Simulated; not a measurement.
CeGe3Ir:

```
Ir Ce Ge
1.0
    -2.20910    2.20910    5.03410
     2.20910   -2.20910    5.03410
     2.20910    2.20910   -5.03410
Ir Ce Ge
1 1 3
Cartesian
  0.0000 0.0000 7.6599
  0.0000 0.0000 4.2496
  0.0000 0.0000 10.0573
  0.0000 2.2091 1.5733
  2.2091 0.0000 1.5733
```

The cell is a database's computed one.

Alike in all runs: program unnamed; functional PBEsol; potentials or basis built-in PAW; cutoff 420 eV (not typed: the program's choice for these potentials); k mesh 9 × 9 × 9; occupations fermi-dirac, width 0.05 eV.

Starts and where they ended:

```csv
start,free energy over the lowest (meV/atom),net moment (μB),site or absolute moments (μB),gap
"collinear spin, ferromagnetic start of up to 2.5 μB",0.0,0.65,Ir -0.02; Ce +0.64; Ge -0.00,none (metal or under the smearing width)
no spin polarisation,2.6,-,-,none (metal or under the smearing width)
"collinear spin, random start of up to 0.57 μB",0.0,0.65,Ir -0.02; Ce +0.64; Ge -0.00,none (metal or under the smearing width)
"collinear spin, antiferromagnetic start of up to 1 μB",0.0,-0.65,Ir +0.02; Ce -0.64; Ge +0.00,none (metal or under the smearing width)
"collinear spin, ferromagnetic start of up to 1 μB",0.0,0.65,Ir -0.02; Ce +0.64; Ge -0.00,none (metal or under the smearing width)
"collinear spin, ferrimagnetic start of up to 0.6 μB",0.0,-0.65,Ir +0.02; Ce -0.64; Ge +0.00,none (metal or under the smearing width)
```

Allowing spin polarisation gains 3 meV/atom. A still lower state may exist.

Caveats: without U or exact exchange the f levels are misplaced, which can close gaps and shift moments and volumes; the magnetic or orbital state may not be the lowest (some runs).

Time and hardware: 6 timed runs behind this (PBEsol single point; inputs of 5 atoms) took 39 s to 2 min of wall time each (median 1.7 min), on one thread of Intel Xeon at 2.3 GHz. Launch command: `dft run input.yaml --threads 1 --pin off --max-ram 3584MiB --backend cpu --events-out ev --progress --plain --runs-dir out`. The hosts were shared, so the times are rough. The program was a development build.
